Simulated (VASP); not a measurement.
ZnPt:

```xyz
2
Lattice="2.8640 0.0000 0.0000 0.0000 2.8640 0.0000 0.0000 0.0000 3.5100" Properties=species:S:1:pos:R:3 pbc="T T T"
Pt    0.0000    0.0000    0.0000
Zn    1.4320    1.4320    1.7550
```

```yaml
Program: VASP 6.6.1
Task: single point
Functional: PBE
Potentials_or_basis: VASP PAW PBE potentials, release 64 (Pt, Zn)
Cutoff: 900 eV
k_mesh: 20 × 20 × 16
Occupations: methfessel-paxton, width 0.1 eV
Spin: no spin polarisation
```

On this cell: pressure 2.9 GPa; largest force under 0.003 eV/Å; band gap on the k mesh none (metal or under the smearing width).

The same run follows on a disturbed copy (grid = ENCUT=900 k=20x20x16 ISMEAR=1 SIGMA=0.1 PREC=Accurate EDIFF=1e-08 LREAL=False ADDGRID=False LASPH=True; atoms moved at random, drawn with an rms of 0.1 Å):

```
Pt Zn
1.0
     2.86400    0.00000    0.00000
     0.00000    2.86400    0.00000
     0.00000    0.00000    3.51000
Pt Zn
1 1
Direct
  0.01811 0.01433 0.97139
  0.48608 0.51874 0.46282
```

**Question.** What does the disturbed cell give?

**Answer.** The energy (extrapolated to zero smearing) moves by +10.9 meV/atom; pressure 3.5 GPa; largest force 0.459 eV/Å; band gap on the k mesh none (metal or under the smearing width).

Forces on the atoms (eV/Å):
```
Pt  -0.397  0.057 -0.223
Zn   0.397 -0.057  0.223
```

Stress tensor (GPa, compression positive):
```
 3.16 -0.10  0.42
-0.10  3.53 -0.06
 0.42 -0.06  3.70
```

Time and hardware: of two timed runs behind this (PBE single point; inputs of 2 atoms), the shorter took 3.5 min of wall time and the longer 19 min, on one MPI rank of AMD EPYC 9R45 (Zen 5). Launch command: `mpirun -np 1 vasp_std > vasp.out`. The hosts were shared with other jobs.
